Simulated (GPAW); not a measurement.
# HfB2 (P6/mmm) in GPAW: relaxation of cell and atoms with r2SCAN

Aim: the relaxation of cell and atoms of HfB2 with r2SCAN.

All numbers are computed with GPAW 26.7.0; they aren't measurements. Logs are shortened: lines on timing, memory, paths and dates and some standing lists are left out, and cuts for length are marked. The log counts tension as positive stress, the text compression.

### 1 Starting point

The structure is hexagonal, space group P6/mmm (No. 191). Conventional cell: a = 3.140 Å, b = 3.140 Å, c = 3.480 Å, α = 90.00°, β = 90.00°, γ = 120.00°. Around Hf (site symmetry 6/mmm) lie 12 B at 2.51 Å. B (site symmetry -6m2) is surrounded by 3 B at 1.81 Å.

### 2 Relaxation of cell and atoms, r2SCAN

run.py

```python
from ase.filters import FrechetCellFilter
from ase.io import read, write
from ase.optimize import BFGS
from gpaw import GPAW, PW

atoms = read('HfB2.cif')

calc = GPAW(mode=PW(800),
            xc='MGGA_X_R2SCAN+MGGA_C_R2SCAN',
            kpts={'size': (7, 7, 6), 'gamma': True},
            occupations={'name': 'fermi-dirac', 'width': 0.05},
            nbands=20,
            convergence={'density': 1e-06, 'energy': 1e-06, 'eigenstates': 1e-10},
            maxiter=150,
            txt='gpaw.txt')
atoms.calc = calc
opt = BFGS(FrechetCellFilter(atoms), trajectory='relax.traj', logfile='-')
done = opt.run(fmax=0.01, steps=60)
calc.write('gs.gpw')
write('result.traj', atoms)
print('Converged:', done)
print('Cell:', atoms.cell.cellpar().round(4))
print('Volume:', round(atoms.get_volume(), 4))
print(atoms.get_scaled_positions().round(5))
```

HfB2.cif

```cif
data_HfB2
_cell_length_a 3.14000000
_cell_length_b 3.14000000
_cell_length_c 3.48000000
_cell_angle_alpha 90.00000000
_cell_angle_beta 90.00000000
_cell_angle_gamma 120.00000000
_space_group_name_H-M_alt 'P6/mmm'
_space_group_name_Hall '-P 6 2'
_space_group_IT_number 191
loop_
_space_group_symop_operation_xyz
'x,y,z'
'-x,-y,-z'
'x-y,x,z'
'-x+y,-x,-z'
'-y,x-y,z'
'y,-x+y,-z'
'-x,-y,z'
'x,y,-z'
'-x+y,-x,z'
'x-y,x,-z'
'y,-x+y,z'
'-y,x-y,-z'
'-y,-x,-z'
'y,x,z'
'-x,-x+y,-z'
'x,x-y,z'
'-x+y,y,-z'
'x-y,-y,z'
'y,x,-z'
'-y,-x,z'
'x,x-y,-z'
'-x,-x+y,z'
'x-y,-y,-z'
'-x+y,y,z'
loop_
_atom_site_label
_atom_site_type_symbol
_atom_site_symmetry_multiplicity
_atom_site_Wyckoff_symbol
_atom_site_fract_x
_atom_site_fract_y
_atom_site_fract_z
_atom_site_occupancy
Hf1 Hf 1 a 0.0000000000 0.0000000000 0.0000000000 1
B1 B 2 d 0.6666666667 0.3333333333 0.5000000000 1
```

Potentials or basis: GPAW PAW data sets (gpaw-data 1.2.1), pw.

Run with:

```bash
OMP_NUM_THREADS=1 python run.py
```

gpaw.txt:

```text
__  _  _
 | _ |_)|_||  |
 |__||  | ||/\| - 26.7.0

Input parameters:
  mode=PW(ecut=800.0),
  convergence={'density': 1e-06, 'energy': 1e-06, 'eigenstates': 1e-10},
  kpts=MonkhorstPack(size=(7, 7, 6), gamma=True),
  maxiter=150,
  nbands=20,
  occupations=Occupations(name='fermi-dirac', width=0.05),
  xc=XC(name='MGGA_X_R2SCAN+MGGA_C_R2SCAN')

Diagonalizing LCAO Hamiltonian
Converting LCAO to pw mode

         B  B

       Hf

Atoms  # Å, Bohr magnetons
|   | symbol |         x |        y |        z |    initial magnetic moments |
|---|--------|-----------|----------|----------|-----------------------------|
| 0 |     Hf |  0.000000 | 0.000000 | 0.000000 | ( 0.0000,  0.0000,  0.0000) |
| 1 |      B |  1.570000 | 0.906440 | 1.740000 | ( 0.0000,  0.0000,  0.0000) |
| 2 |      B | -0.000000 | 1.812880 | 1.740000 | ( 0.0000,  0.0000,  0.0000) |

Unit cell  # Å
| periodic |         x |        y |        z |  lengths |     angles |
|----------|-----------|----------|----------|----------|------------|
|      yes |  3.140000 | 0.000000 | 0.000000 | 3.140000 |  90.000000 |
|      yes | -1.570000 | 2.719320 | 0.000000 | 3.140000 |  90.000000 |
|      yes |  0.000000 | 0.000000 | 3.480000 | 3.480000 | 120.000000 |

Number of symmetries: 24
Symmetry operations  # r_c * U_cc + t_c -> r_c
|    | kind |            matrix            |
|----|------|------------------------------|
|  0 |  σ   |  1, 1, 0,  0,-1, 0,  0, 0, 1 |
|  1 |  C2  |  1, 1, 0,  0,-1, 0,  0, 0,-1 |
|  2 |  C6  |  1, 1, 0, -1, 0, 0,  0, 0, 1 |
|  3 |  S6  |  1, 1, 0, -1, 0, 0,  0, 0,-1 |
|  4 |  E   |  1, 0, 0,  0, 1, 0,  0, 0, 1 |
|  5 |  σ   |  1, 0, 0,  0, 1, 0,  0, 0,-1 |
|  6 |  σ   |  1, 0, 0, -1,-1, 0,  0, 0, 1 |
|  7 |  C2  |  1, 0, 0, -1,-1, 0,  0, 0,-1 |
|  8 |  σ   |  0, 1, 0,  1, 0, 0,  0, 0, 1 |
|  9 |  C2  |  0, 1, 0,  1, 0, 0,  0, 0,-1 |
| 10 |  C3  |  0, 1, 0, -1,-1, 0,  0, 0, 1 |
| 11 |  S3  |  0, 1, 0, -1,-1, 0,  0, 0,-1 |
| 12 |  C6  |  0,-1, 0,  1, 1, 0,  0, 0, 1 |
| 13 |  S6  |  0,-1, 0,  1, 1, 0,  0, 0,-1 |
| 14 |  σ   |  0,-1, 0, -1, 0, 0,  0, 0, 1 |
| 15 |  C2  |  0,-1, 0, -1, 0, 0,  0, 0,-1 |
| 16 |  σ   | -1, 0, 0,  1, 1, 0,  0, 0, 1 |
| 17 |  C2  | -1, 0, 0,  1, 1, 0,  0, 0,-1 |
| 18 |  C2  | -1, 0, 0,  0,-1, 0,  0, 0, 1 |
| 19 |  i   | -1, 0, 0,  0,-1, 0,  0, 0,-1 |
| 20 |  C3  | -1,-1, 0,  1, 0, 0,  0, 0, 1 |
| 21 |  S3  | -1,-1, 0,  1, 0, 0,  0, 0,-1 |
| 22 |  σ   | -1,-1, 0,  0, 1, 0,  0, 0, 1 |
| 23 |  C2  | -1,-1, 0,  0, 1, 0,  0, 0,-1 |
[... 191 lines left out ...]
Stress tensor  # eV/Ang^3
|         x |         y |         z |
|-----------|-----------|-----------|
| -0.000856 |  0.000000 |  0.000000 |
| -0.000000 | -0.000856 |  0.000000 |
|  0.000000 |  0.000000 | -0.006407 |

Forces  # eV/Ang
|        x |        y |       z |
|----------|----------|---------|
| -0.00000 | -0.00000 | 0.00000 |  # Hf   0
|  0.00000 | -0.00000 | 0.00000 |  # B    1
| -0.00000 |  0.00000 | 0.00000 |  # B    2

Interpolating wave functions to new cell

         B  B

       Hf

Atoms  # Å, Bohr magnetons
|   | symbol |         x |         y |        z |    initial magnetic moments |
|---|--------|-----------|-----------|----------|-----------------------------|
| 0 |     Hf | -0.000000 | -0.000000 | 0.000000 | ( 0.0000,  0.0000,  0.0000) |
| 1 |      B |  1.570063 |  0.906477 | 1.740526 | ( 0.0000,  0.0000,  0.0000) |
| 2 |      B | -0.000000 |  1.812953 | 1.740526 | ( 0.0000,  0.0000,  0.0000) |

Unit cell  # Å
| periodic |         x |        y |        z |  lengths |     angles |
|----------|-----------|----------|----------|----------|------------|
|      yes |  3.140127 | 0.000000 | 0.000000 | 3.140127 |  90.000000 |
|      yes | -1.570063 | 2.719430 | 0.000000 | 3.140127 |  90.000000 |
|      yes |  0.000000 | 0.000000 | 3.481052 | 3.481052 | 120.000000 |

Number of symmetries: 24
Symmetry operations  # r_c * U_cc + t_c -> r_c
|    | kind |            matrix            |
|----|------|------------------------------|
|  0 |  σ   |  1, 1, 0,  0,-1, 0,  0, 0, 1 |
|  1 |  C2  |  1, 1, 0,  0,-1, 0,  0, 0,-1 |
|  2 |  C6  |  1, 1, 0, -1, 0, 0,  0, 0, 1 |
|  3 |  S6  |  1, 1, 0, -1, 0, 0,  0, 0,-1 |
|  4 |  E   |  1, 0, 0,  0, 1, 0,  0, 0, 1 |
|  5 |  σ   |  1, 0, 0,  0, 1, 0,  0, 0,-1 |
|  6 |  σ   |  1, 0, 0, -1,-1, 0,  0, 0, 1 |
|  7 |  C2  |  1, 0, 0, -1,-1, 0,  0, 0,-1 |
|  8 |  σ   |  0, 1, 0,  1, 0, 0,  0, 0, 1 |
|  9 |  C2  |  0, 1, 0,  1, 0, 0,  0, 0,-1 |
| 10 |  C3  |  0, 1, 0, -1,-1, 0,  0, 0, 1 |
| 11 |  S3  |  0, 1, 0, -1,-1, 0,  0, 0,-1 |
| 12 |  C6  |  0,-1, 0,  1, 1, 0,  0, 0, 1 |
| 13 |  S6  |  0,-1, 0,  1, 1, 0,  0, 0,-1 |
| 14 |  σ   |  0,-1, 0, -1, 0, 0,  0, 0, 1 |
| 15 |  C2  |  0,-1, 0, -1, 0, 0,  0, 0,-1 |
| 16 |  σ   | -1, 0, 0,  1, 1, 0,  0, 0, 1 |
| 17 |  C2  | -1, 0, 0,  1, 1, 0,  0, 0,-1 |
| 18 |  C2  | -1, 0, 0,  0,-1, 0,  0, 0, 1 |
| 19 |  i   | -1, 0, 0,  0,-1, 0,  0, 0,-1 |
| 20 |  C3  | -1,-1, 0,  1, 0, 0,  0, 0, 1 |
| 21 |  S3  | -1,-1, 0,  1, 0, 0,  0, 0,-1 |
| 22 |  σ   | -1,-1, 0,  0, 1, 0,  0, 0, 1 |
| 23 |  C2  | -1,-1, 0,  0, 1, 0,  0, 0,-1 |
[... 172 lines left out ...]
|          0 |       -50.842 |     2.000 |
|          1 |       -19.236 |     2.000 |
|          2 |       -18.730 |     2.000 |
|          3 |       -18.730 |     2.000 |
|          4 |        -1.942 |     2.000 |
|          5 |         9.603 |     2.000 |
[... 9 lines left out ...]
|         15 |        17.911 |     0.000 |
|         16 |        21.061 |     0.000 |
|        ... |               |           |
|         19 |        34.266 |     0.000 |

No gap
No difference between direct/indirect transitions

Stress tensor  # eV/Ang^3
|         x |         y |         z |
|-----------|-----------|-----------|
| -0.000435 |  0.000000 |  0.000000 |
| -0.000000 | -0.000435 |  0.000000 |
|  0.000000 |  0.000000 | -0.005474 |

Forces  # eV/Ang
|        x |       y |       z |
|----------|---------|---------|
| -0.00000 | 0.00000 | 0.00000 |  # Hf   0
|  0.00000 | 0.00000 | 0.00000 |  # B    1
| -0.00000 | 0.00000 | 0.00000 |  # B    2

Interpolating wave functions to new cell

         B  B

       Hf

Atoms  # Å, Bohr magnetons
|   | symbol |         x |        y |         z |    initial magnetic moments |
|---|--------|-----------|----------|-----------|-----------------------------|
| 0 |     Hf | -0.000000 | 0.000000 | -0.000000 | ( 0.0000,  0.0000,  0.0000) |
| 1 |      B |  1.570279 | 0.906601 |  1.743473 | ( 0.0000,  0.0000,  0.0000) |
| 2 |      B | -0.000000 | 1.813202 |  1.743473 | ( 0.0000,  0.0000,  0.0000) |

Unit cell  # Å
| periodic |         x |         y |         z |  lengths |     angles |
|----------|-----------|-----------|-----------|----------|------------|
|      yes |  3.140557 |  0.000000 | -0.000000 | 3.140557 |  90.000000 |
|      yes | -1.570279 |  2.719802 |  0.000000 | 3.140557 |  90.000000 |
|      yes |  0.000000 | -0.000000 |  3.486946 | 3.486946 | 120.000000 |

Number of symmetries: 24
Symmetry operations  # r_c * U_cc + t_c -> r_c
|    | kind |            matrix            |
|----|------|------------------------------|
|  0 |  σ   |  1, 1, 0,  0,-1, 0,  0, 0, 1 |
|  1 |  C2  |  1, 1, 0,  0,-1, 0,  0, 0,-1 |
|  2 |  C6  |  1, 1, 0, -1, 0, 0,  0, 0, 1 |
|  3 |  S6  |  1, 1, 0, -1, 0, 0,  0, 0,-1 |
|  4 |  E   |  1, 0, 0,  0, 1, 0,  0, 0, 1 |
|  5 |  σ   |  1, 0, 0,  0, 1, 0,  0, 0,-1 |
|  6 |  σ   |  1, 0, 0, -1,-1, 0,  0, 0, 1 |
|  7 |  C2  |  1, 0, 0, -1,-1, 0,  0, 0,-1 |
|  8 |  σ   |  0, 1, 0,  1, 0, 0,  0, 0, 1 |
|  9 |  C2  |  0, 1, 0,  1, 0, 0,  0, 0,-1 |
| 10 |  C3  |  0, 1, 0, -1,-1, 0,  0, 0, 1 |
| 11 |  S3  |  0, 1, 0, -1,-1, 0,  0, 0,-1 |
| 12 |  C6  |  0,-1, 0,  1, 1, 0,  0, 0, 1 |
| 13 |  S6  |  0,-1, 0,  1, 1, 0,  0, 0,-1 |
[... 435 lines left out ...]
Fermi level: 12.464
Eigenvalues  # (at kpt = [0.000, 0.000, 0.000])
| band index |      eig [eV] | occ [0-2] |
|------------|---------------|-----------|
|          0 |       -50.878 |     2.000 |
|          1 |       -19.272 |     2.000 |
|          2 |       -18.765 |     2.000 |
|          3 |       -18.765 |     2.000 |
|          4 |        -1.957 |     2.000 |
|          5 |         9.574 |     2.000 |
[... 9 lines left out ...]
|         15 |        17.890 |     0.000 |
|         16 |        21.033 |     0.000 |
|        ... |               |           |
|         19 |        34.177 |     0.000 |

No gap
No difference between direct/indirect transitions

Stress tensor  # eV/Ang^3
|         x |        y |         z |
|-----------|----------|-----------|
|  0.001339 | 0.000000 |  0.000000 |
| -0.000000 | 0.001339 |  0.000000 |
|  0.000000 | 0.000000 | -0.000218 |

Forces  # eV/Ang
|        x |        y |        z |
|----------|----------|----------|
|  0.00000 |  0.00000 |  0.00000 |  # Hf   0
|  0.00000 | -0.00000 |  0.00000 |  # B    1
| -0.00000 | -0.00000 | -0.00000 |  # B    2

Interpolating wave functions to new cell

         B  B

       Hf

Atoms  # Å, Bohr magnetons
|   | symbol |         x |        y |         z |    initial magnetic moments |
|---|--------|-----------|----------|-----------|-----------------------------|
| 0 |     Hf | -0.000000 | 0.000000 | -0.000000 | ( 0.0000,  0.0000,  0.0000) |
| 1 |      B |  1.569622 | 0.906221 |  1.744212 | ( 0.0000,  0.0000,  0.0000) |
| 2 |      B | -0.000000 | 1.812443 |  1.744212 | ( 0.0000,  0.0000,  0.0000) |

Unit cell  # Å
| periodic |         x |         y |         z |  lengths |     angles |
|----------|-----------|-----------|-----------|----------|------------|
|      yes |  3.139243 | -0.000000 |  0.000000 | 3.139243 |  90.000000 |
|      yes | -1.569622 |  2.718664 | -0.000000 | 3.139243 |  90.000000 |
|      yes | -0.000000 | -0.000000 |  3.488423 | 3.488423 | 120.000000 |

Number of symmetries: 24
Symmetry operations  # r_c * U_cc + t_c -> r_c
|    | kind |            matrix            |
|----|------|------------------------------|
|  0 |  σ   |  1, 1, 0,  0,-1, 0,  0, 0, 1 |
|  1 |  C2  |  1, 1, 0,  0,-1, 0,  0, 0,-1 |
|  2 |  C6  |  1, 1, 0, -1, 0, 0,  0, 0, 1 |
|  3 |  S6  |  1, 1, 0, -1, 0, 0,  0, 0,-1 |
|  4 |  E   |  1, 0, 0,  0, 1, 0,  0, 0, 1 |
|  5 |  σ   |  1, 0, 0,  0, 1, 0,  0, 0,-1 |
|  6 |  σ   |  1, 0, 0, -1,-1, 0,  0, 0, 1 |
|  7 |  C2  |  1, 0, 0, -1,-1, 0,  0, 0,-1 |
|  8 |  σ   |  0, 1, 0,  1, 0, 0,  0, 0, 1 |
|  9 |  C2  |  0, 1, 0,  1, 0, 0,  0, 0,-1 |
| 10 |  C3  |  0, 1, 0, -1,-1, 0,  0, 0, 1 |
| 11 |  S3  |  0, 1, 0, -1,-1, 0,  0, 0,-1 |
| 12 |  C6  |  0,-1, 0,  1, 1, 0,  0, 0, 1 |
| 13 |  S6  |  0,-1, 0,  1, 1, 0,  0, 0,-1 |
[... 179 lines left out ...]
Fermi level: 12.467
Eigenvalues  # (at kpt = [0.000, 0.000, 0.000])
| band index |      eig [eV] | occ [0-2] |
|------------|---------------|-----------|
|          0 |       -50.873 |     2.000 |
|          1 |       -19.267 |     2.000 |
|          2 |       -18.758 |     2.000 |
|          3 |       -18.758 |     2.000 |
|          4 |        -1.954 |     2.000 |
|          5 |         9.574 |     2.000 |
[... 9 lines left out ...]
|         15 |        17.902 |     0.000 |
|         16 |        21.044 |     0.000 |
|        ... |               |           |
|         19 |        33.048 |     0.000 |

No gap
No difference between direct/indirect transitions

Stress tensor  # eV/Ang^3
|         x |        y |         z |
|-----------|----------|-----------|
|  0.000088 | 0.000000 |  0.000000 |
| -0.000000 | 0.000088 | -0.000000 |
|  0.000000 | 0.000000 |  0.000106 |

Forces  # eV/Ang
|        x |        y |       z |
|----------|----------|---------|
| -0.00000 | -0.00000 | 0.00000 |  # Hf   0
| -0.00000 | -0.00000 | 0.00000 |  # B    1
|  0.00000 |  0.00000 | 0.00000 |  # B    2

# Writing to gs.gpw (mode='')
```

It took 3.5 min on 1 thread of Intel Xeon 6975P-C (Granite Rapids), shared host; peak memory 0.74 GiB.

Results:

```
Free energy                            : -38.2511 eV
Relaxed volume                         : 9.92 Å³/atom
Relaxed cell                           : a = 3.139 Å, b = 3.139 Å, c = 3.488 Å, α = 90.00°, β = 90.00°, γ = 120.00°
Space group after relaxing (to 0.05 Å) : P6/mmm (No. 191)
Energy gained by relaxing              : 0.1 meV/atom
Ionic steps                            : 5
Pressure after relaxing                : 0.0 GPa
Band gap on the k mesh                 : none (metal or under the smearing width)
```

Step by step:
| step | energy change (eV) | largest force (eV/Å) | pressure (GPa) | volume (Å³) |
| --- | --- | --- | --- | --- |
| 1 | 0.0000 | 0.0000 | 0.43 | 29.71 |
| 2 | -0.0001 | 0.0000 | 0.34 | 29.73 |
| 3 | -0.0003 | 0.0000 | -0.14 | 29.78 |
| 4 | -0.0003 | 0.0000 | -0.13 | 29.78 |
| 5 | -0.0003 | 0.0000 | -0.02 | 29.77 |

Final structure:
```yaml
crystal:
  lattice:
    - [3.13924, 0.00000, 0.00000]
    - [-1.56962, 2.71866, 0.00000]
    - [0.00000, 0.00000, 3.48842]
  atoms:
    - { symbol: Hf, position: [0.00000, 0.00000, 0.00000] }
    - { symbol: B, position: [0.66667, 0.33333, 0.50000] }
    - { symbol: B, position: [0.33333, 0.66667, 0.50000] }
```

Caveat: the real-space grid changes only in steps as the cell moves; the PAW data sets were made with another functional, which shifts forces and pressure a little.
